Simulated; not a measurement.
The system is Sb.

```
CELL_PARAMETERS angstrom
2.15420 1.24373 3.75800
-2.15420 1.24373 3.75800
0.00000 -2.48746 3.75800
ATOMIC_POSITIONS crystal
Sb 0.76651 0.76651 0.76651
Sb 0.23349 0.23349 0.23349
```

Base run:

| Quantity | Value |
| --- | --- |
| Program | unnamed code |
| Functional | PBE |
| Potentials or basis | all-electron LAPW, scalar-relativistic |
| Cutoff | 230 eV (chosen from the basis error) |
| Basis error allowed | 0.001 eV/atom |
| k mesh | 8 × 8 × 8 |
| Occupations | gaussian, width 0.016 eV |
| Spin | no spin polarisation |

Its results: pressure 2.7 GPa; largest force 0.141 eV/Å.

**Question.** The run is repeated on the same cell with these changes: functional from PBE to r2SCAN; occupations from gaussian, width 0.016 eV to fermi-dirac, width 0.05 eV. What comes out?

**Answer.** Pressure 1.7 GPa; largest force 0.010 eV/Å.

Wall-clock times with 2 atoms in the input: PBE single point, 13 s; r2SCAN band structure, 18 s. They ran on one thread of Arm Neoverse V2. Each time covers all that its run computed. The hosts were shared, and the program was a development build.
